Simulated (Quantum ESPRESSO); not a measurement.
K2S under changes of volume

One of the cells (33.959 Å³/atom); the others are scaled copies at fixed shape and fractional positions:

```
K S
1.0
     0.00000    3.70694    3.70694
     3.70694    0.00000    3.70694
     3.70694    3.70694    0.00000
K S
2 1
Direct
  0.25000 0.25000 0.25000
  0.75000 0.75000 0.75000
  0.00000 0.00000 0.00000
```

The cell is a database's computed one.

```yaml
Program: Quantum ESPRESSO 7.5
Functional: r2SCAN
Potentials_or_basis: SG15 PBE 1.2
Cutoff: 952 eV
Density_cutoff: 3810 eV
k_mesh: 4 × 4 × 4
Occupations: fermi-dirac, width 0.05 eV
Spin: no spin polarisation
```

```csv
volume (Å³/atom),energy over the lowest point (meV/atom),pressure (GPa),gap on the mesh (eV)
31.921,7.21,1.3,2.85
32.601,2.79,0.8,2.79
33.280,0.46,0.3,2.74
33.959,0.00,-0.1,2.69
34.638,?,?,?
35.317,3.94,-0.8,2.60
35.997,8.02,-1.1,2.55
```

What does the run at 34.638 Å³/atom give?

Energy over the lowest point 1.22 meV/atom; pressure -0.5 GPa; gap on the mesh 2.65 eV.

Worked out: A Birch-Murnaghan fit of order 3 (a polynomial in V^(-2/3)) to the other rows has its minimum at 33.80 Å³/atom with B0 = V·E''(V) = 20 GPa and B' = 4.4. It gives 1.22 meV/atom at 34.638 Å³/atom, against the run's 1.22, and -dE/dV = -0.5 GPa, against -0.5. A straight line through the other rows of the gap, of slope -2.45 eV per unit of ln V, gives 2.64 eV, against the run's 2.65.

Energies are extrapolated to zero smearing.

Caveats: the potentials were made for another functional, which shifts forces and pressure.

A mesh can miss the band edges.

Time and hardware: 7 timed runs behind this (r2SCAN single point; inputs of 3 atoms) took 2.5 to 3.5 min of wall time each (median 2.9 min), on 2 MPI ranks of AMD EPYC 7R43 (Zen 3). Launch command: `OMP_NUM_THREADS=1 mpirun -n 2 pw.x -nk 2 -in pw.in > pw.out`. The hosts were shared, so the times are rough.
